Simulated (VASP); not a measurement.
# Cs₂SnI₆, phonons on a machine-learned force field: which settings are enough?

Cs₂SnI₆, Fm-3m (no. 225), 9 atoms in the cell. LDA, phonons by finite differences on a machine-learned force field; PAW potentials Cs_sv, I, Sn (LDA set). VASP 6.6.1.

Wanted: phonon sorted within 3 cm⁻¹.

Atoms in the training cell: 36; Temperature the field is meant for (K): 500.

The series start from Phonon supercell: 2 × 2 × 2; POTIM: 0.015; NFREE: 2. Each series keeps the choices made before it, and each single choice may use up half of a tolerance. Times cover all steps of a run.

## Phonon supercell

| Phonon supercell | Phonon sorted, largest deviation (cm⁻¹) | Time (s) |
|---|---|---|
| 1 × 1 × 1 | 40.9 | 2.9 |
| 2 × 2 × 2 | 7.9 | 3.2 |
| 3 × 3 × 3 | 2.4 | 9.6 |
| 4 × 4 × 4 (reference) | 0.0 | 106 |

Chosen: 4 × 4 × 4; the next looser run is off by more than half of the tolerance, so convergence isn't shown beyond this value.

## POTIM

| POTIM | Phonon sorted, largest deviation (cm⁻¹) | Time (s) |
|---|---|---|
| 0.015 | 0.0 | 106 |
| 0.005 | 0.0 | 119 |
| 0.03 | 0.2 | 113 |
| 0.06 | 0.8 | 97 |
| 0.1 | 2.5 | 104 |

Chosen: 0.015; no other choice that stays within half of the tolerance saves 30 % of the time.

## NFREE

| NFREE | Phonon sorted, largest deviation (cm⁻¹) | Time (s) |
|---|---|---|
| 1 | 1.5 | 98 |
| 2 | 0.1 | 106 |
| 4 (reference) | 0.0 | 120 |

Chosen: 1, the loosest value from which every tighter one stays within half of the tolerance.

## All choices together

| Input | Phonon sorted, largest deviation (cm⁻¹) | Time (s) |
|---|---|---|
| primitive cell doubled, single displacements (naive) | 8.0 | 3.3 |
| chosen settings | 1.5 | 98 |
| reference settings throughout | 0.0 | 120 |

The chosen settings stay within the tolerance of the reference run, but the reference itself isn't shown to be converged in: Phonon supercell.

## The input

INCAR.step1:
```
  ML_LMLFF = T
  ML_MODE = run
  LWAVE = F
  LCHARG = F
  IBRION = 2
  ISIF = 3
  NSW = 300
  EDIFFG = -1E-4
```

INCAR.step2:
```
  ML_LMLFF = T
  ML_MODE = run
  LWAVE = F
  LCHARG = F
  IBRION = 6
  NFREE = 1
  POTIM = 0.015
  NSW = 1
  ISIF = 2
  LPHON_DISPERSION = T
  PHON_NWRITE = -3
```

KPOINTS:
```
k-points
0
Gamma
  1 1 1
```

QPOINTS:
```
path GXWKGLUWLK,UX
10
line-mode
reciprocal
 0.0000000000  0.0000000000  0.0000000000  G
 0.5000000000  0.0000000000  0.5000000000  X

 0.5000000000  0.0000000000  0.5000000000  X
 0.5000000000  0.2500000000  0.7500000000  W

 0.5000000000  0.2500000000  0.7500000000  W
 0.3750000000  0.3750000000  0.7500000000  K

 0.3750000000  0.3750000000  0.7500000000  K
 0.0000000000  0.0000000000  0.0000000000  G

 0.0000000000  0.0000000000  0.0000000000  G
 0.5000000000  0.5000000000  0.5000000000  L

 0.5000000000  0.5000000000  0.5000000000  L
 0.6250000000  0.2500000000  0.6250000000  U

 0.6250000000  0.2500000000  0.6250000000  U
 0.5000000000  0.2500000000  0.7500000000  W

 0.5000000000  0.2500000000  0.7500000000  W
 0.5000000000  0.5000000000  0.5000000000  L

 0.5000000000  0.5000000000  0.5000000000  L
 0.3750000000  0.3750000000  0.7500000000  K

 0.6250000000  0.2500000000  0.6250000000  U
 0.5000000000  0.0000000000  0.5000000000  X
```

POSCAR.step1:
```
Cs2SnI6
1.0
    0.0000000000      5.8138000000      5.8138000000
    5.8138000000      0.0000000000      5.8138000000
    5.8138000000      5.8138000000      0.0000000000
Cs I Sn
2 6 1
Direct
    0.7500000000      0.7500000000      0.7500000000
    0.2500000000      0.2500000000      0.2500000000
    0.7546400000      0.7546400000      0.2453600000
    0.2453600000      0.2453600000      0.7546400000
    0.7546400000      0.2453600000      0.7546400000
    0.2453600000      0.7546400000      0.7546400000
    0.2453600000      0.7546400000      0.2453600000
    0.7546400000      0.2453600000      0.2453600000
    0.0000000000      0.0000000000      0.0000000000
```

POSCAR.step2:
```
Cs2SnI6
1.0
    0.000000000000     22.517934108871     22.517934108871
   22.517934108871      0.000000000000     22.517934108871
   22.517934108871     22.517934108871     -0.000000000000
Cs I Sn
128 384 64
Direct
    0.187500000000      0.187500000000      0.187500000000
    0.187500000000      0.187500000000      0.437500000000
    0.187500000000      0.187500000000      0.687500000000
    0.187500000000      0.187500000000      0.937500000000
    0.187500000000      0.437500000000      0.187500000000
    0.187500000000      0.437500000000      0.437500000000
    0.187500000000      0.437500000000      0.687500000000
    0.187500000000      0.437500000000      0.937500000000
    0.187500000000      0.687500000000      0.187500000000
    0.187500000000      0.687500000000      0.437500000000
    0.187500000000      0.687500000000      0.687500000000
    0.187500000000      0.687500000000      0.937500000000
    0.187500000000      0.937500000000      0.187500000000
    0.187500000000      0.937500000000      0.437500000000
    0.187500000000      0.937500000000      0.687500000000
    0.187500000000      0.937500000000      0.937500000000
    0.437500000000      0.187500000000      0.187500000000
    0.437500000000      0.187500000000      0.437500000000
    0.437500000000      0.187500000000      0.687500000000
    0.437500000000      0.187500000000      0.937500000000
    0.437500000000      0.437500000000      0.187500000000
    0.437500000000      0.437500000000      0.437500000000
    0.437500000000      0.437500000000      0.687500000000
    0.437500000000      0.437500000000      0.937500000000
    0.437500000000      0.687500000000      0.187500000000
    0.437500000000      0.687500000000      0.437500000000
    0.437500000000      0.687500000000      0.687500000000
    0.437500000000      0.687500000000      0.937500000000
    0.437500000000      0.937500000000      0.187500000000
    0.437500000000      0.937500000000      0.437500000000
    0.437500000000      0.937500000000      0.687500000000
    0.437500000000      0.937500000000      0.937500000000
    0.687500000000      0.187500000000      0.187500000000
    0.687500000000      0.187500000000      0.437500000000
    0.687500000000      0.187500000000      0.687500000000
    0.687500000000      0.187500000000      0.937500000000
    0.687500000000      0.437500000000      0.187500000000
    0.687500000000      0.437500000000      0.437500000000
    0.687500000000      0.437500000000      0.687500000000
    0.687500000000      0.437500000000      0.937500000000
    0.687500000000      0.687500000000      0.187500000000
    0.687500000000      0.687500000000      0.437500000000
    0.687500000000      0.687500000000      0.687500000000
    0.687500000000      0.687500000000      0.937500000000
    0.687500000000      0.937500000000      0.187500000000
    0.687500000000      0.937500000000      0.437500000000
    0.687500000000      0.937500000000      0.687500000000
    0.687500000000      0.937500000000      0.937500000000
    0.937500000000      0.187500000000      0.187500000000
    0.937500000000      0.187500000000      0.437500000000
    0.937500000000      0.187500000000      0.687500000000
    0.937500000000      0.187500000000      0.937500000000
    0.937500000000      0.437500000000      0.187500000000
    0.937500000000      0.437500000000      0.437500000000
    0.937500000000      0.437500000000      0.687500000000
    0.937500000000      0.437500000000      0.937500000000
    0.937500000000      0.687500000000      0.187500000000
    0.937500000000      0.687500000000      0.437500000000
    0.937500000000      0.687500000000      0.687500000000
    0.937500000000      0.687500000000      0.937500000000
    0.937500000000      0.937500000000      0.187500000000
[... 468 lines left out ...]
    0.250000000000      0.000000000000      0.250000000000
    0.250000000000      0.000000000000      0.500000000000
    0.250000000000      0.000000000000      0.750000000000
    0.250000000000      0.250000000000      0.000000000000
    0.250000000000      0.250000000000      0.250000000000
    0.250000000000      0.250000000000      0.500000000000
    0.250000000000      0.250000000000      0.750000000000
    0.250000000000      0.500000000000      0.000000000000
    0.250000000000      0.500000000000      0.250000000000
    0.250000000000      0.500000000000      0.500000000000
    0.250000000000      0.500000000000      0.750000000000
    0.250000000000      0.750000000000      0.000000000000
    0.250000000000      0.750000000000      0.250000000000
    0.250000000000      0.750000000000      0.500000000000
    0.250000000000      0.750000000000      0.750000000000
    0.500000000000      0.000000000000      0.000000000000
    0.500000000000      0.000000000000      0.250000000000
    0.500000000000      0.000000000000      0.500000000000
    0.500000000000      0.000000000000      0.750000000000
    0.500000000000      0.250000000000      0.000000000000
    0.500000000000      0.250000000000      0.250000000000
    0.500000000000      0.250000000000      0.500000000000
    0.500000000000      0.250000000000      0.750000000000
    0.500000000000      0.500000000000      0.000000000000
    0.500000000000      0.500000000000      0.250000000000
    0.500000000000      0.500000000000      0.500000000000
    0.500000000000      0.500000000000      0.750000000000
    0.500000000000      0.750000000000      0.000000000000
    0.500000000000      0.750000000000      0.250000000000
    0.500000000000      0.750000000000      0.500000000000
    0.500000000000      0.750000000000      0.750000000000
    0.750000000000      0.000000000000      0.000000000000
    0.750000000000      0.000000000000      0.250000000000
    0.750000000000      0.000000000000      0.500000000000
    0.750000000000      0.000000000000      0.750000000000
    0.750000000000      0.250000000000      0.000000000000
    0.750000000000      0.250000000000      0.250000000000
    0.750000000000      0.250000000000      0.500000000000
    0.750000000000      0.250000000000      0.750000000000
    0.750000000000      0.500000000000      0.000000000000
    0.750000000000      0.500000000000      0.250000000000
    0.750000000000      0.500000000000      0.500000000000
    0.750000000000      0.500000000000      0.750000000000
    0.750000000000      0.750000000000      0.000000000000
    0.750000000000      0.750000000000      0.250000000000
    0.750000000000      0.750000000000      0.500000000000
    0.750000000000      0.750000000000      0.750000000000
```

Commands (each step's output is kept before the next begins):
```
cat potpaw_LDA.64/Cs_sv/POTCAR potpaw_LDA.64/I/POTCAR potpaw_LDA.64/Sn/POTCAR > POTCAR
cp ../ML_FF.fit ML_FF
cp INCAR.step1 INCAR
cp POSCAR.step1 POSCAR
mpirun -np 1 vasp_gam > vasp.out
cp INCAR.step2 INCAR
cp POSCAR.step2 POSCAR
mpirun -np 4 vasp_gam > vasp.out
```

Limits: Negative frequencies stand for imaginary ones: by this field the lattice is unstable there, or the field fails; DFT wasn't run to tell which; the field has no long-range dipole term, so there is no LO-TO splitting.

The chosen input took VASP 6.6.1 98 s on 4 cores (Intel Xeon 6975P-C (Granite Rapids)), a shared host.

## An input that fails: no force field in the folder

What the run shows: ERROR: ML_FF is missing, exiting.
